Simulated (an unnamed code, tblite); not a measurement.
## A script for RbLaS2 (GFN2-xTB)

These are simulated results from tblite 0.8.0, not measurements. The cell began as a measured structure and was relaxed with r2SCAN in plane waves (unnamed code). All runs are without spin polarisation.

It is trigonal, R-3m (No. 166); conventional cell a = 4.316 Å, c = 22.980 Å, 30.89 Å³ an atom. Around Rb lie 6 S at 3.39 Å; around La lie 6 S at 2.92 Å; around S lie 3 La at 2.92 Å and 3 Rb at 3.39 Å.

tblite solves periodic systems at the zone centre alone, so the script builds a cluster of 3×3×1 conventional cells (108 atoms), which folds in a coarse mesh of k points.

The script, run.py:

```python
import json
from ase import Atoms
from ase.build import make_supercell
from ase.units import Bohr, GPa, Hartree
from tblite.interface import Calculator

atoms = Atoms(['Rb', 'La', 'S', 'S'],
              cell=[[2.15787296, 1.24584853, 7.65984506], [-2.15787296, 1.24584853, 7.65984506], [0.0, -2.49169707, 7.65984506]],
              scaled_positions=[[0.0, 0.0, 0.0], [0.5, 0.5, 0.5], [0.2330589, 0.2330589, 0.2330589], [0.7669411, 0.7669411, 0.7669411]],
              pbc=True)
cluster = make_supercell(atoms, [[3, -3, 0], [0, 3, -3], [1, 1, 1]])
calc = Calculator('GFN2-xTB', cluster.numbers, cluster.positions / Bohr, lattice=cluster.cell[:] / Bohr, periodic=cluster.pbc)
calc.set('temperature', 0.02 / Hartree)
calc.set('max-iter', 150)
res = calc.singlepoint()
levels = res.get('orbital-energies') * Hartree
nv = round(res.get('orbital-occupations').sum() / 2)
cells = len(cluster) // len(atoms)
out = {'energy_per_cell': res.get('energy') * Hartree / cells, 'homo': levels[nv - 1], 'lumo': levels[nv],
       'stress': (-res.get('virial') * Hartree / cluster.get_volume() / GPa).tolist(), 'charges': res.get('charges')[:len(atoms)].tolist(), 'electrons': 2 * nv / cells}
json.dump(out, open('results.json', 'w'))
for key, value in out.items():
    print(key, value)
```

Command: `python run.py`.

The log:

```
------------------------------------------------------------
  cycle        total energy    energy error   density error
------------------------------------------------------------
      1     -213.6383979405  -2.1390321E+02   2.1766030E+00
      2     -218.6853348620  -5.0469369E+00   4.4938239E-01
      3     -220.6107000237  -1.9253652E+00   2.5867675E-01
      4     -219.4728803168   1.1378197E+00   3.6016949E-01
      5     -220.1817147037  -7.0883439E-01   2.8556284E-01
      6     -220.6086892811  -4.2697458E-01   2.6783886E-01
      7     -220.8579451462  -2.4925587E-01   1.5660881E-01
      8     -221.0514281727  -1.9348303E-01   4.0466588E-02
      9     -221.0992468970  -4.7818724E-02   2.5762965E-02
     10     -221.1007427437  -1.4958467E-03   5.7943790E-03
     11     -221.1023477979  -1.6050542E-03   1.6907060E-03
     12     -221.1023326307   1.5167208E-05   9.6415492E-04
     13     -221.1024099668  -7.7336156E-05   6.0519503E-04
     14     -221.1024185934  -8.6265754E-06   4.8017160E-04
     15     -221.1024134168   5.1766548E-06   5.7023752E-04
     16     -221.1024047738   8.6429271E-06   7.6828485E-04
     17     -221.1024159601  -1.1186222E-05   5.4495335E-04
     18     -221.1024102953   5.6647467E-06   6.7193916E-04
     19     -221.1024246135  -1.4318177E-05   2.3758288E-04
     20     -221.1024262930  -1.6795112E-06   5.5957977E-05
     21     -221.1024262717   2.1328106E-08   5.5993175E-05
     22     -221.1024261739   9.7792025E-08   6.3468950E-05
     23     -221.1024263023  -1.2841878E-07   3.8414010E-05
     24     -221.1024263109  -8.5908880E-09   2.3896490E-05
     25     -221.1024263012   9.7070085E-09   3.1547735E-05
     26     -221.1024262990   2.1832136E-09   2.6926700E-05
     27     -221.1024263046  -5.6423062E-09   2.1188717E-05
     28     -221.1024262894   1.5211896E-08   2.8512698E-05
     29     -221.1024263089  -1.9461282E-08   1.1512715E-05
------------------------------------------------------------

energy_per_cell -222.83346197094113
homo -10.920797567558012
lumo -10.316517256419939
stress [[0.974743398480543, -0.00030316378881137685, 8.459390935758471e-06], [-0.0003031637888113034, 0.974393061193906, 9.819672669762164e-06], [8.459390935722018e-06, 9.81967266988942e-06, -2.4378248369497606]]
charges [0.7621827478377541, 0.6126932060582082, -0.6874382988507475, -0.6874329381615784]
electrons 16.0
```

The cycle table is in hartree for the whole cluster, and the lines after it are in eV (the energy for one cell). The printed stress is in GPa and positive in compression, and the pressure is its mean diagonal.

GFN2-xTB gives a gap of 0.60 eV. On the same cell, plane-wave PBE (unnamed code, 8×8×8 k points and the special points) gives a gap of 2.65 eV and r2SCAN a gap of 3.00 eV; on shared hosts these took about 18 and 41 core-seconds on the 4-atom cell. Spin-orbit coupling, left out in all these runs, can cut or reorder the gap by tenths of an eV, up to about 1 eV with Pb or Bi. xTB was fitted to molecules, so gaps, charges and pressures of solids can be far off, and the gap also depends on the size of the cluster.

The same script was run on cells scaled at fixed shape and fractional coordinates:

| volume (Å³/atom) | energy (meV/atom) | pressure (GPa, positive in compression) | gap (eV) |
| --- | --- | --- | --- |
| 27.18 | 24.9 | 2.45 | 0.71 |
| 29.04 | 5.0 | 1.00 | 0.71 |
| 30.89 | 0.0 | -0.16 | 0.60 |
| 32.74 | 6.9 | -0.61 | 0.40 |
| 34.60 | 22.7 | -1.66 | 0.20 |

A Birch-Murnaghan fit puts the minimum at 30.66 Å³/atom, 0.7 % below the given cell, with a bulk modulus of 17.1 GPa at fixed shape.

xTB was fitted mostly to molecules, and a small cluster samples few k points, so gaps, pressures and kinks along a curve can be far from a solid's.

Spin-orbit coupling is left out.
